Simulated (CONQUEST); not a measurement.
Crystal: CsSnBr3.

```
Cs Sn Br
1.0
     5.83901    0.00000    0.00000
     0.00000    5.83901    0.00000
     0.00000    0.00000    5.83901
Cs Sn Br
1 1 3
Direct
  0.99677 0.99812 0.00564
  0.49643 0.49054 0.51208
  0.50518 0.50677 0.99853
  0.99967 0.50229 0.50192
  0.50775 0.00404 0.51057
```

The cell is a database's computed one.

The cell isn't the ideal one: atoms moved at random, drawn with an rms of 0.05 Å.

Base run:

- Program: CONQUEST 1.3
- Functional: PBE
- Potentials or basis: PseudoDojo NC PBE, SZP, grid cutoff 120 Ha
- k mesh: 5 × 5 × 5
- Occupations: fermi-dirac, width 0.05 eV
- Spin: no spin polarisation

Its results: band gap on the k mesh 1.93 eV, direct; pressure 1.2 GPa; largest force 0.220 eV/Å.

Task: The run is repeated on the same cell with these changes: potentials or basis from PseudoDojo NC PBE, SZP, grid cutoff 120 Ha to PseudoDojo NC PBE, SZ, grid cutoff 120 Ha. What comes out?

Result: Band gap on the k mesh 1.95 eV, direct; pressure 2.3 GPa; largest force 0.422 eV/Å.

Caveats: the atomic basis is small; spin-orbit coupling is left out, which moves the levels of the heavy elements; an odd mesh through Γ misses points on the zone boundary, where band edges often lie; the basis of atomic orbitals isn't converged, which shifts pressures, moduli and gaps.

Cost: of two timed runs behind this (PBE single point), the shorter needed 17 s of wall time and the longer 54 s, on one thread of Intel Xeon Platinum 8488C (Sapphire Rapids). Launch command: `OMP_NUM_THREADS=1 Conquest`. The hosts were shared with other jobs.
